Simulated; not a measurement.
Ni:

```xyz
1
Lattice="0.0000 1.7376 1.7376 1.7376 0.0000 1.7376 1.7376 1.7376 0.0000" Properties=species:S:1:pos:R:3 pbc="T T T"
Ni    0.0000    0.0000    0.0000
```

Program: an electronic-structure code. Alike in all runs: spin collinear, ferromagnetic start; cell as given; k mesh 13 × 13 × 13; cutoff (eV) 320; smearing fermi-dirac 0.05 eV; basis error allowed 0.001 eV/atom.

**Question.** Order these runs on this cell by their pressure, lowest first.
A. level PBEsol; potentials or basis all-electron LAPW, scalar-relativistic
B. level PBEsol; potentials or basis all-electron LAPW, non-relativistic
C. level PBEsol+U; potentials or basis all-electron LAPW, scalar-relativistic; U Ni d U = 8 eV

**Answer.** A (-2.4 GPa), B (2.3 GPa), C (33.4 GPa).

Caveats: the magnetic state may not be the lowest (some runs); the pressure on the cell as given is tens of GPa (some runs); U is the effective U less J, on atomic orbitals that reach past the spheres (some runs); the U is typed as a test and isn't derived for this compound (some runs).

Time and hardware: 3 timed runs behind this took 7.5 s to 2.6 min of wall time each, on 2 threads of AMD EPYC 7R13 (Zen 3) or AMD EPYC 7R43 (Zen 3). The hosts were shared with other jobs. The program was a development build.
